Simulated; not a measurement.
**SiO2 with boron replacing Si — gradients around a point defect**

Defect: boron replacing Si, cell charge -1, 48 atoms; a supercell of SiO2 (cristobalite type, P4_12_12) built from a COD entry, with all atoms left at the host's positions.

Space group C2 (No. 5); a = 13.9260, b = 14.0912, c = 9.9058 Å, β = 134.66°.

| site | Wyckoff | site symmetry | x | y | z |
| --- | --- | --- | --- | --- | --- |
| B | 2a | 2 | 0.0000 | 0.8505 | 0.0000 |
| Si2 | 2a | 2 | 0.5000 | 0.8505 | 0.0000 |
| Si3 | 4c | 1 | 0.7500 | 0.6005 | 0.5000 |
| Si5 | 4c | 1 | 0.9755 | 0.7500 | 0.7010 |
| Si6 | 4c | 1 | 0.4755 | 0.7500 | 0.7010 |
| Si7 | 4c | 1 | 0.2255 | 0.0000 | 0.2010 |
| Si8 | 4c | 1 | 0.7255 | 0.0000 | 0.2010 |
| Si9 | 4c | 1 | 0.2500 | 0.6495 | 0.0000 |
| Si11 | 2b | 2 | 0.5000 | 0.8995 | 0.5000 |
| Si12 | 2b | 2 | 0.0000 | 0.8995 | 0.5000 |
| O17 | 4c | 1 | 0.1232 | 0.9142 | 0.0682 |
| O18 | 4c | 1 | 0.6232 | 0.9142 | 0.0682 |
| O19 | 4c | 1 | 0.8732 | 0.6642 | 0.5682 |
| O20 | 4c | 1 | 0.3732 | 0.6642 | 0.5682 |
| O21 | 4c | 1 | 0.1282 | 0.7159 | 0.8283 |
| O22 | 4c | 1 | 0.6282 | 0.7159 | 0.8283 |
| O23 | 4c | 1 | 0.3782 | 0.9659 | 0.3283 |
| O24 | 4c | 1 | 0.8782 | 0.9659 | 0.3283 |
| O25 | 4c | 1 | 0.3050 | 0.5858 | 0.9318 |
| O26 | 4c | 1 | 0.8050 | 0.5858 | 0.9318 |
| O27 | 4c | 1 | 0.5550 | 0.8358 | 0.4318 |
| O28 | 4c | 1 | 0.0550 | 0.8358 | 0.4318 |
| O29 | 4c | 1 | 0.5499 | 0.7841 | 0.1717 |
| O30 | 4c | 1 | 0.0499 | 0.7841 | 0.1717 |
| O31 | 4c | 1 | 0.2999 | 0.5341 | 0.6717 |
| O32 | 4c | 1 | 0.7999 | 0.5341 | 0.6717 |

One atom of each set is listed; the run and its k-mesh use a cell of 48 atoms with edges of 9.91, 9.91, 9.91 Å.

The numbers come from a DFT calculation (PBE, plane waves and PAW, scalar-relativistic, 420 eV cutoff, Γ-centred 3×3×3 k-points, Fermi–Dirac smearing 0.01 eV, cell charge -1).

C_Q = eQV_zz/h, which is 24.18 MHz for Q = 1 b and V_zz = 10²¹ V/m²; η = (V_xx − V_yy)/V_zz.

Moments used: Q(11B) = 40.59 mb; Q(17O) = -25.58 mb. A dash for C_Q marks nuclei without such a moment.

The last gradient column comes from a run on the pure host: its own cell of 12 atoms at the same lattice, PBE, 6×6×4 k-points, atoms as given. Small differences can come from the two k-meshes. The host run has forces up to 0.4 eV/Å, so its positions are off equilibrium and its gradients hang on them. Its pressure is 6 GPa.

Question: List the sites by distance from the defect with their parameters.

Answer: The run is not spin-polarised.

```
site  atoms alike  distance (Å)  to the next image (Å)  V_zz (10²¹ V/m²)     η  C_Q (MHz)  V_zz (η) in the pure host
   B            1          0.00                   9.91             0.066  0.75      0.064            Si -0.27 (0.60)
 O17            2          1.60                   8.41             12.31  0.15      -7.61                9.19 (0.14)
 O30            2          1.61                   8.46             12.14  0.14      -7.51                9.19 (0.14)
 Si5            2          3.08                   7.33             -0.78  0.16          –               -0.27 (0.60)
 Si7            2          3.08                   7.33             -1.09  0.21          –               -0.27 (0.60)
 O31            2          3.51                   6.52              8.99  0.12      -5.56                9.19 (0.14)
 O21            2          3.73                   6.62              9.24  0.16      -5.72                9.19 (0.14)
 O28            2          3.78                   6.19              9.03  0.17      -5.59                9.19 (0.14)
 O25            2          4.03                   6.04              9.00  0.17      -5.56                9.19 (0.14)
 O23            2          4.11                   6.39              9.19  0.16      -5.68                9.19 (0.14)
 O19            2          4.21                   6.09              9.19  0.09      -5.68                9.19 (0.14)
 O26            2          4.38                   5.79              9.25  0.13      -5.72                9.19 (0.14)
 O29            2          5.93                   6.25              9.21  0.14      -5.70                9.19 (0.14)
 Si2            1          6.96                   6.96             -0.26  0.62          –               -0.27 (0.60)
```

The nearest sites are listed, then the nearest (where missing) and the farthest of each element: 14 of 26 sites, with |V_zz| up to 9.24 on the others.

Against the pure host, among the host's own atoms, the gradient tensor moves most on O17 at 1.60 Å, by 3.41 along its most changed direction (V_zz from 9.19 to 12.31); on Si2, the farthest listed (6.96 Å), it moves by 0.00. On Si5 the largest value lies along another axis than in the host, so the two V_zz can't be compared directly.

The impurity has 4 O at 1.60–1.61 Å.

The defect repeats with the cell of 48 atoms, so it feels its images. O29 and Si2 lie about as near to a second image as to the first, so V_zz and η there (zeros too) aren't those beside a lone defect. A uniform background compensates the cell's charge. The neighbours have not yet relaxed around the defect (largest force 2.9 eV/Å), and relaxing can change the values around it severalfold.

Of two timed runs behind this (inputs of 12 to 48 atoms), the shorter took 27 s of wall time and the longer 4.1 min, on one thread of Arm Neoverse V2. Launch command: `dft run input.yaml --threads 1 --pin off --max-ram 3072MiB --backend cpu --events-out ev --progress --plain --runs-dir out`. The machines were shared, and the program was a development build.
